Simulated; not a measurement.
# WN2 under changes of volume

One of the cells (13.180 Å³/atom); the others are scaled copies at fixed shape and fractional positions:

```
W N
1.0
     1.44500    0.83427    5.46667
    -1.44500    0.83427    5.46667
     0.00000   -1.66854    5.46667
W N
1 2
Direct
  0.00000 0.00000 0.00000
  0.82300 0.82300 0.82300
  0.17700 0.17700 0.17700
```

| Item | Value |
| --- | --- |
| Program | unnamed code |
| Functional | PBE |
| Potentials or basis | built-in PAW |
| Cutoff | 420 eV (not typed: the program's choice for these potentials) |
| k mesh | 11 × 11 × 11 |
| Occupations | fermi-dirac, width 0.05 eV |
| Spin | no spin polarisation |

```tsv
volume (Å³/atom)	energy over the lowest point (meV/atom)	pressure (GPa)	largest force (eV/Å)
12.390	0.00	-11.8	0.607
12.653	21.55	-14.5	0.511
12.917	47.33	-16.9	0.424
13.180	76.93	-19.0	0.344
13.444	?	?	?
13.708	145.83	-22.7	0.199
13.971	184.47	-24.2	0.133
```

Problem. What does the run at 13.444 Å³/atom give?

Solution. Energy over the lowest point 109.86 meV/atom; pressure -21.0 GPa; largest force 0.269 eV/Å.

Worked out: A Birch-Murnaghan fit of order 3 (a polynomial in V^(-2/3)) to the other rows has no minimum within the range. It gives 109.85 meV/atom at 13.444 Å³/atom, against the run's 109.86, and -dE/dV = -21.0 GPa, against -21.0.

Energies are extrapolated to zero smearing.

Run times: 7 timed runs behind this (PBE single point; inputs of 3 atoms) needed 3.4 to 6.3 s of wall time each (median 5.6 s), on one thread of Intel Xeon at 2.3 GHz. Launch command: `dft run input.yaml --threads 1 --pin off --max-ram 3584MiB --backend cpu --events-out ev --progress --plain --runs-dir out`. The hosts were shared, and the program was a development build.
